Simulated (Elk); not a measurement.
# Density of states of Pb

```
Pb
1.0
     3.47159    0.00000    0.00000
    -1.73580    3.00649    0.00000
     0.00000    0.00000    5.99739
Pb
2
Direct
  0.33333 0.66667 0.25000
  0.66667 0.33333 0.75000
```

Structure from Materials Project entry mp-20745 (possibly hypothetical), not relaxed further.

No spin–orbit coupling, which matters for the heavy atoms here.

The calculation used Elk 11.2.3 with local patches, DFT, PBE, all-electron APW+lo, Dirac cores, scalar-relativistic bands.

The runs use a Γ-centred 11×11×6 k mesh, Fermi–Dirac smearing of 0.0272 eV, R·Kmax = 8 on the mean sphere radius, lmax = 10, no spin polarisation; no run of a second program bears this one out, and levels, gaps and moments can depend on Elk's basis and start.

Which of the resolved shells contributes most within 0.3 eV of the Fermi level?

Pb p, with 43 % of all states there; Pb s follows with 6 %.

Tabulate the density of states.

States per eV and cell, averaged over 0.6 eV, from -11.9 to 6.4 eV, with energies (bin centres) from the Fermi level; empty bins are left out. The partial columns, the largest 4 alone, are parts inside the muffin-tin spheres by angular momentum, or the part between the spheres (interstitial), summed over atoms of an element.
| E (eV) | total | interstitial | Pb p | Pb s | Pb d |
| --- | --- | --- | --- | --- | --- |
| -11.7 | 0.02 | 0.01 | 0.00 | 0.01 | 0.00 |
| -11.1 | 0.23 | 0.08 | 0.00 | 0.14 | 0.00 |
| -10.5 | 0.40 | 0.14 | 0.01 | 0.25 | 0.00 |
| -10.0 | 0.53 | 0.18 | 0.02 | 0.33 | 0.00 |
| -9.4 | 0.67 | 0.21 | 0.03 | 0.43 | 0.00 |
| -8.8 | 0.89 | 0.26 | 0.03 | 0.58 | 0.01 |
| -8.2 | 1.22 | 0.32 | 0.04 | 0.84 | 0.01 |
| -7.6 | 1.32 | 0.31 | 0.03 | 0.96 | 0.02 |
| -7.1 | 1.40 | 0.28 | 0.02 | 1.08 | 0.01 |
| -6.5 | 0.24 | 0.05 | 0.00 | 0.19 | 0.00 |
| -4.2 | 0.01 | 0.01 | 0.00 | 0.00 | 0.00 |
| -3.6 | 0.22 | 0.12 | 0.09 | 0.01 | 0.00 |
| -3.0 | 0.92 | 0.49 | 0.38 | 0.03 | 0.01 |
| -2.4 | 1.53 | 0.80 | 0.64 | 0.07 | 0.03 |
| -1.9 | 1.26 | 0.62 | 0.52 | 0.09 | 0.02 |
| -1.3 | 1.09 | 0.52 | 0.46 | 0.09 | 0.02 |
| -0.7 | 0.94 | 0.45 | 0.40 | 0.07 | 0.03 |
| -0.1 | 1.19 | 0.57 | 0.51 | 0.07 | 0.04 |
| 0.5 | 1.16 | 0.54 | 0.51 | 0.06 | 0.04 |
| 1.0 | 1.13 | 0.52 | 0.50 | 0.05 | 0.04 |
| 1.6 | 1.16 | 0.52 | 0.53 | 0.05 | 0.05 |
| 2.2 | 1.49 | 0.67 | 0.69 | 0.04 | 0.07 |
| 2.8 | 1.56 | 0.68 | 0.75 | 0.04 | 0.07 |
| 3.3 | 1.57 | 0.66 | 0.78 | 0.03 | 0.07 |
| 3.9 | 1.81 | 0.73 | 0.95 | 0.03 | 0.07 |
| 4.5 | 1.29 | 0.50 | 0.71 | 0.02 | 0.05 |
| 5.1 | 0.97 | 0.36 | 0.55 | 0.01 | 0.04 |
| 5.7 | 0.79 | 0.30 | 0.44 | 0.01 | 0.04 |
| 6.2 | 0.60 | 0.25 | 0.30 | 0.01 | 0.03 |

Time and hardware: the Elk run behind this (2 atoms in its input) took 1.8 min (wall time) on one thread (processor not recorded). Launch command: `OMP_NUM_THREADS=1 elk`.
